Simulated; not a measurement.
The system is MnPt.

```
Pt Mn
1.0
     2.83000    0.00000    0.00000
     0.00000    2.83000    0.00000
     0.00000    0.00000    3.66000
Pt Mn
1 1
Direct
  0.50000 0.50000 0.50000
  0.00000 0.00000 0.00000
```

Base run:

- Program: an electronic-structure code
- Functional: PBE
- Potentials or basis: built-in PAW
- Cutoff: 420 eV (not typed: the program's choice for these potentials)
- k mesh: 8 × 8 × 6
- Occupations: fermi-dirac, width 0.05 eV
- Spin: collinear spin, ferromagnetic start
- Starting moments: [0.0, 5.0] μB
- Fixed moment: 5 μB

Its results: pressure 13.2 GPa; site moments Pt +0.59; Mn +4.13 μB.

After a change of settings the same cell gave: pressure -17.0 GPa; site moments Pt -0.13; Mn +1.15 μB. Which change was it?
A. fixed moment from 5 μB to 1 μB; moments at the start from [0.0, 5.0] to [0.0, 1.0]
B. fixed moment from 5 μB to 6 μB; moments at the start from [0.0, 5.0] to [0.0, 6.0]
C. fixed moment from 5 μB to 4 μB; moments at the start from [0.0, 5.0] to [0.0, 4.0]
D. fixed moment from 5 μB to 3 μB; moments at the start from [0.0, 5.0] to [0.0, 3.0]

A.

Caveats: the total moment is fixed, so each spin has its own Fermi level; the thresholds are loose for stress.

Cost: 7 timed runs behind this (PBE single point; inputs of 2 atoms) needed 3 to 5.2 s of wall time each (median 3.3 s), on 2 threads of Arm Neoverse V1. Launch command: `dft run input.yaml --threads 2 --pin off --max-ram 5632MiB --backend cpu --events-out ev --progress --plain --runs-dir out`. The hosts were shared, and the program was a development build.
